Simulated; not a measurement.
# How much does the functional matter for the cell of LaGe?

The starting cell is an entry of the Crystallography Open Database (2004):

```
La Ge
1.0
     2.27950   -6.88300    0.00000
     2.27950    6.88300    0.00000
     0.00000    0.00000    6.74500
La Ge
4 4
Direct
  0.95173 0.04827 0.75000
  0.04827 0.95173 0.25000
  0.77435 0.22565 0.25000
  0.22565 0.77435 0.75000
  0.59794 0.40206 0.55572
  0.40206 0.59794 0.05572
  0.40206 0.59794 0.44428
  0.59794 0.40206 0.94428
```

Atoms and cell were relaxed at zero pressure with plane-wave PAW DFT (one set of PAW datasets, made under PBE, for all functionals; 420 eV, r2SCAN 500 eV; 7×7×4 Γ-centred mesh, fermi-dirac occupations of width 0.100 eV; no spin polarisation, no spin-orbit coupling, no dispersion correction), keeping the symmetry (Cmcm, No. 63).

Q: Which functional gives the smallest cell, and how wide is the spread?

A: The relaxed conventional cells:

| functional | a (Å) | b (Å) | c (Å) | volume (Å³/atom) | formation energy (eV/atom) |
| --- | --- | --- | --- | --- | --- |
| LDA | 4.495 | 13.461 | 6.649 | 25.14 | -0.881 |
| PBEsol | 4.532 | 13.600 | 6.701 | 25.81 | -0.888 |
| PBE | 4.589 | 13.871 | 6.793 | 27.02 | -0.854 |
| r2SCAN | 4.580 | 13.926 | 6.764 | 26.96 | -0.941 |
| the entry | 4.559 | 13.766 | 6.745 | 26.46 | – |

LDA gives the smallest volume and PBE the largest, 7.5 % more, the usual order, since LDA overbinds and PBE's gradient terms loosen the lattice. Against the entry's volume: LDA -5.0 %, PBEsol -2.4 %, PBE +2.1 %, r2SCAN +1.9 %; r2SCAN and PBE come about as near. The formation energies span 0.09 eV an atom, lowest under r2SCAN.

Caveats: each relaxation keeps the start's symmetry, so a distorted cell may lie lower; computed cells are at 0 K with fixed nuclei, while the entry holds thermal expansion, often some tenths of a per cent in volume and more in soft crystals; formation energies are at zero smearing against the elements' usual phases under the same functional, gases as free molecules, uncorrected.

Run times: 5 timed runs behind this (inputs of 8 atoms) took 1.8 to 4.4 min of wall time each (median 2.1 min), on 2 threads of Arm Neoverse V2. Launch command: `dft run input.yaml --threads 2 --pin off --max-ram 5632MiB --backend cpu --events-out ev --progress --plain --runs-dir out`. The hosts were shared with other jobs. The program was a development build.
